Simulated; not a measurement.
Input of a run:

Contents of input.yaml:

```yaml
crystal:
  lattice:
    - [3.8297477736, 0.0, 0.0]
    - [0.0, 3.8297477736, 0.0]
    - [0.0, 0.0, 3.75465468]
  atoms:
    - { symbol: Hg, position: [0.5, 0.5, 0.5] }
    - { symbol: Ca, position: [0.0, 0.0, 0.0] }
hamiltonian:
  xc: pbe
  pseudopotentials: { kind: paw }
kpoints:
  mp_grid: { grid: [7, 7, 7] }
scf:
  occupations: { method: fermi_dirac, width: 0.05 }
output:
  forces: true
  stress: true
  eigenvalues: true
relax:
  f_tol: 0.01
  max_steps: 40
```

Potentials or basis: built-in PAW.

Command:

```sh
$ dft run input.yaml --threads 2 --pin off --max-ram 5632MiB --backend cpu --events-out ev --progress --plain --runs-dir out
```

(1) What does it give for the band gap on the k mesh?

## Answers

(1) none (metal or under the smearing width).

Caveat: the relaxation stopped at its first step, so nothing moved.

The PBE relaxation behind this (2 atoms in its input) took 2 s (wall time) on 2 threads of Intel Xeon at 2.7 GHz, with a peak memory of 0.37 GiB. The host was shared, so the time is rough. The program was a development build.
